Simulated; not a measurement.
input.yaml

```yaml
crystal:
  lattice:
    - [3.3368554672, 0.0, 0.0]
    - [0.0, 3.3368554672, 0.0]
    - [0.0, 0.0, 24.5017311959]
  atoms:
    - { symbol: P, position: [0.5, 0.0, 0.3055791253] }
    - { symbol: Ta, position: [0.0, 0.5, 0.3445847638] }
    - { symbol: P, position: [0.5, 0.5, 0.4226692179] }
    - { symbol: Ta, position: [0.0, 0.0, 0.4620984417] }
    - { symbol: P, position: [0.0, 0.5, 0.5393569157] }
    - { symbol: Ta, position: [0.5, 0.0, 0.5784560601] }
    - { symbol: P, position: [0.0, 0.0, 0.6569480281] }
    - { symbol: Ta, position: [0.5, 0.5, 0.6903074474] }
basis:
  ecutwfc: 420
kpoints:
  mp_grid: { grid: [10, 10, 1] }
  band_path:
    path: [[0.5, 0, 0], [0, 0, 0], [0.5, 0.5, 0], [0.5, 0, 0]]
    npoints: 12
hamiltonian:
  xc: pbe
scf:
  occupations: { method: gaussian, width: 0.1 }
  n_extra_bands: 22
output:
  forces: true
  eigenvalues: true
  populations: true
  fatbands: true
  write_density: true
  write_potential: true
  elf: true
  volumetric_format: npy
efield:
  axis: 3
  dipole_correction: true
  ramp_width: 0.04
```

Run as
```bash
dft run input.yaml --threads 2 --pin off --max-ram 5632MiB --backend cpu --events-out ev --progress --plain --runs-dir out
```

Computed with an electronic-structure code, DFT PBE, scalar-relativistic, plane waves, PAW.

Abridged output:

```
scf.n_extra_bands = 22 over 36 filled bands (N_el = 72.0): the run solves 58 bands
Pseudopotentials: kind: paw
Pseudopotential: P, paw, valence charge 5, recommended cutoff 420 eV (normal)
Pseudopotential: Ta, paw, valence charge 13, recommended cutoff 420 eV (normal)
Functional definition: PBE
Crystal: 8 atoms, lattice volume = 272.817 Å³
Basis set: ecut = 420 eV, 5377 PW (Γ), exchange–correlation on 48×48×360 points (8 copies of the dense FFT grid, shifted against one another)
Bands: 58, of which v1, the nominal top of the filled ones, is band 36 counted from 1 (35 counted from 0)
Symmetry: 4 space group operations
Space group: Pmm2 (ITA 25), of the structure as read, at distance tolerance 6.5e-5 Å
k-points: 36 of 100
Initial density: superposition of atomic densities (neutral atoms: chi_scale 0, normalization atom), corrected by the library's trained network
Initial wavefunctions: pseudopotential atomic-orbital guess
Functional: x = pbe(κ = 0.804, μ = 0.21951497), c = pbe(β = 0.06672455)
SCF iter   1: F=—  HF=-42756.039002 eV  |F-HF|=—  |Δ(HF+E_count)|=         —  Δρ=6.09e-3  dr2=4.25e-1  ethr=1.77e-3  p=0.047 e·Å  D=3.14e-2 V/Å  ΔV_dip=-0.77 eV  dr2_dipole=3.14e-3  V_vac-E_F(+/−)=4.47/5.24 eV  ⟨swp⟩=7.7  Hψ=11018  notcnv=0  defer=189
efield: sawtooth ramp at fractional position 0.9779 (placed from the atoms, in the widest stretch of the axis that holds none; the zero of the levels goes with the place), width 0.0400; the density the first Hamiltonian is built on has a dipole p = 0.047 e·Å; the dipole correction subtracts the counter field D = 3.14e-2 V/Å, which shifts the + side's vacuum level by -0.77 eV against the − side's; the planar-averaged density in the ramp window peaks in size at 4.4e-5 e/Å³
SCF iter   2: F=—  HF=-42756.018971 eV  |F-HF|=—  |Δ(HF+E_count)|=   2.00e-2  Δρ=3.15e-3  dr2=6.96e-2  ethr=5.90e-4  p=0.066 e·Å  D=4.36e-2 V/Å  ΔV_dip=-1.07 eV  dr2_dipole=4.39e-5  V_vac-E_F(+/−)=4.33/5.40 eV  ⟨swp⟩=2.3  Hψ=3085  notcnv=0  defer=535
SCF iter   3: F=—  HF=-42756.010657 eV  |F-HF|=—  |Δ(HF+E_count)|=   8.31e-3  Δρ=8.06e-4  dr2=5.82e-3  ethr=9.66e-5  p=0.061 e·Å  D=4.01e-2 V/Å  ΔV_dip=-0.98 eV  dr2_dipole=8.68e-4  V_vac-E_F(+/−)=4.36/5.34 eV  ⟨swp⟩=2.2  Hψ=2329  notcnv=0  defer=535
SCF iter   4: F=—  HF=-42756.010400 eV  |F-HF|=—  |Δ(HF+E_count)|=   2.57e-4  Δρ=2.62e-4  dr2=6.10e-4  ethr=8.08e-6  p=0.061 e·Å  D=4.08e-2 V/Å  ΔV_dip=-1.00 eV  dr2_dipole=2.04e-4  V_vac-E_F(+/−)=4.36/5.35 eV  ⟨swp⟩=2.6  Hψ=2270  notcnv=0  defer=535
SCF iter   5: F=—  HF=-42756.010536 eV  |F-HF|=—  |Δ(HF+E_count)|=   1.36e-4  Δρ=1.17e-4  dr2=1.23e-4  ethr=8.48e-7  p=0.061 e·Å  D=4.05e-2 V/Å  ΔV_dip=-0.99 eV  dr2_dipole=8.11e-6  V_vac-E_F(+/−)=4.36/5.35 eV  ⟨swp⟩=2.1  Hψ=2054  notcnv=0  defer=535
SCF iter   6: F=—  HF=-42756.010559 eV  |F-HF|=—  |Δ(HF+E_count)|=   2.37e-5  Δρ=3.40e-5  dr2=8.18e-6  ethr=1.71e-7  p=0.061 e·Å  D=4.04e-2 V/Å  ΔV_dip=-0.99 eV  dr2_dipole=2.48e-6  V_vac-E_F(+/−)=4.37/5.36 eV  ⟨swp⟩=2.1  Hψ=2028  notcnv=0  defer=535
   ...
SCF iter   9: F=-42756.010794 eV  HF=-42756.010794 eV  |F-HF|=1.09e-8  |Δ(HF+E_count)|=   1.38e-7  Δρ=1.93e-6  dr2=2.11e-8  ethr=1.39e-10  p=0.061 e·Å  D=4.02e-2 V/Å  ΔV_dip=-0.99 eV  dr2_dipole=4.46e-10  V_vac-E_F(+/−)=4.37/5.36 eV  ⟨swp⟩=14.2  Hψ=14276  notcnv=0
SCF 1 converged in 9 iterations: F = -42756.010794 eV  dr2 = 2.11e-8
efield: sawtooth ramp at fractional position 0.9779 (kept from the solve that this one continues, or follows in the run), width 0.0400; the density the first Hamiltonian is built on has a dipole p = 0.061 e·Å; the dipole correction subtracts the counter field D = 4.02e-2 V/Å, which shifts the + side's vacuum level by -0.99 eV against the − side's; the planar-averaged density in the ramp window peaks in size at 6.1e-6 e/Å³
WARN: The output density's exchange-correlation potential varies sharply where the density is thin. Do not read a vacuum level from v_tot or v_xc, or from such a field of the output density. On a cell that repeats whose density bears no net charge and no dipole along the vacuum's axis use v_es (v_loc + v_h of the components); under efield.dipole_correction with no amplitude use v_es + v_field, which holds any external_charges[].barrier, or the levels of the report's work_function block, which leave it out; under a non-zero efield.amplitude the vacuum is tilted and has no level; on a cell that repeats and bears such a dipole with no correction it is tilted too, and efield.dipole_correction wi ...
SCF converged after 9 iterations
Free energy (F): -42756.010794 eV
Harris-Foulkes:  -42756.010794 eV  (|F-HF|=1.09e-8)
Internal energy: -42755.985605 eV  (E = F + TS)
E sigma→0 (E₀):  -42755.998199 eV
Entropy (-TS):   -0.025188 eV (-3.149 meV/atom)
Fermi energy:    4.787082 eV
Dipole field:    D = 0.040194 V/Å  (p = 0.060600 e·Å, saw-weighted, corrected)
Work function:   Φ+ = 4.3704 eV   Φ− = 5.3553 eV
Levels:          The Fermi level and band energies are counted from a zero that moves with the ramp; work functions are not
--- Per-component energies (eV) ---
  E_band       = -1209.121817
  E_kinetic    = 1752.089200
  E_local      = -53569.945209  (includes V_loc(G=0)·N_el)
  E_nonlocal   = 192.403073
  E_hartree    = 25982.096431
  E_xc         = -1123.373533
  E_vxc        = -1064.004507  (∫ρ·V_xc dr)
  E_paw        = -35864.328493  (= ΣΔE_a)
  E_vpaw       = -483.129612  (= ΣTr[D̂ρ^β])
  E_aug_tail   = 0.000643  (compensation charges beyond the density's cutoff)
  E_efield     = 0.001218  (sawtooth field / dipole correction)
  E_vefield    = -0.737816  (∫n·V_field dr)
  E_ewald      = 19875.071065
  E_smearing   = -0.025188  (= −TS)
--- Forces (eV/Å), atoms counted from 1 ---
  atom   1  P      0.00000000     0.00000000     0.00238941
  atom   2  Ta     0.00000000     0.00000000    -0.00446931
  atom   3  P      0.00000000     0.00000000    -0.00014639
  atom   4  Ta     0.00000000     0.00000000     0.00029225
  atom   5  P      0.00000000     0.00000000     0.00008599
  atom   6  Ta     0.00000000     0.00000000     0.00190261
  atom   7  P      0.00000000     0.00000000    -0.00221362
  atom   8  Ta     0.00000000     0.00000000     0.00210142
--- Band table (eV; the first three rows of 36) ---
  k-point 0: bands = ["-63.2879", "-63.2174", "-63.0474", "-63.0380", "-29.8770", "-29.8630", "-29.7732", "-29.7153", "-29.6427", "-29.6247", "-29.6086", "-29.5629", "-29.5585", "-29.4766", "-29.4710", "-29.4475", "-8.4264", "-7.7628", "-6.8302", "-5.9563", "-1.4255", "-0.0498", "1.1557", "1.6720", "2.1071", "2.1237", "2.1469", "2.2888", "2.4609", "2.5086", "2.9954", "3.0051", "3.6404", "3.6470", "4.3509", "4.4315", "4.5973", "5.9402", "6.2731", "6.6174", "6.8988", "7.6013", "7.7936", "7.9399", "8.0605", "8.0652", "8.1909", "8.3479", "8.7285", "9.0140", "9.0247", "9.5175", "9.5356", "9.6098", "9.6546", "10.7178", "10.8549", "11.0748"]
  k-point 1: bands = ["-63.2872", "-63.2167", "-63.0467", "-63.0374", "-29.8735", "-29.8603", "-29.7711", "-29.7379", "-29.6408", "-29.6350", "-29.6180", "-29.5778", "-29.5611", "-29.4900", "-29.4741", "-29.4456", "-8.2846", "-7.6370", "-6.7226", "-5.8574", "-1.3790", "-0.0358", "0.9668", "1.4363", "1.7198", "2.0803", "2.0878", "2.4139", "2.4426", "2.4455", "2.7726", "3.3410", "3.4187", "3.7445", "4.2811", "4.4434", "4.5794", "5.6279", "6.0729", "6.5074", "6.9287", "7.2980", "7.5539", "7.7512", "7.8886", "8.1541", "8.5547", "8.6117", "8.6631", "8.8382", "9.0004", "9.5412", "9.8101", "9.8899", "10.1583", "10.9135", "11.0965", "11.5536"]
  k-point 2: bands = ["-63.2855", "-63.2151", "-63.0450", "-63.0358", "-29.8662", "-29.8548", "-29.7922", "-29.7656", "-29.6819", "-29.6414", "-29.6359", "-29.6091", "-29.5563", "-29.5366", "-29.4712", "-29.4406", "-7.8791", "-7.2817", "-6.4325", "-5.5861", "-1.2921", "-0.2113", "0.4014", "0.7149", "1.1014", "1.9200", "1.9540", "2.2648", "2.2706", "2.8197", "2.8960", "2.9877", "3.5708", "3.6997", "4.0352", "4.8561", "5.0097", "5.1403", "5.6726", "6.2980", "6.6644", "6.9938", "7.0702", "7.1194", "7.6581", "8.1821", "8.6383", "8.6629", "9.1439", "9.1507", "9.2474", "10.0725", "10.2500", "10.6257", "11.0602", "11.0701", "11.2620", "12.1687"]
--- Löwdin populations: 8 sites ---
  site symbol       q [e]
     0      P      5.2470
     1     Ta     12.5871
     2      P      5.0824
     3     Ta     12.7452
     4      P      5.0825
     5     Ta     12.7485
     6      P      5.0761
     7     Ta     12.7803
  spilling = 0.009040 (of n_electrons = 72.000000)
```

Self-consistency was reached.

It took 66 s on 2 threads of Arm Neoverse V2, with other jobs on the host, peak memory 0.82 GiB.

Spin-orbit coupling is left out, which matters for the bands of heavy elements.
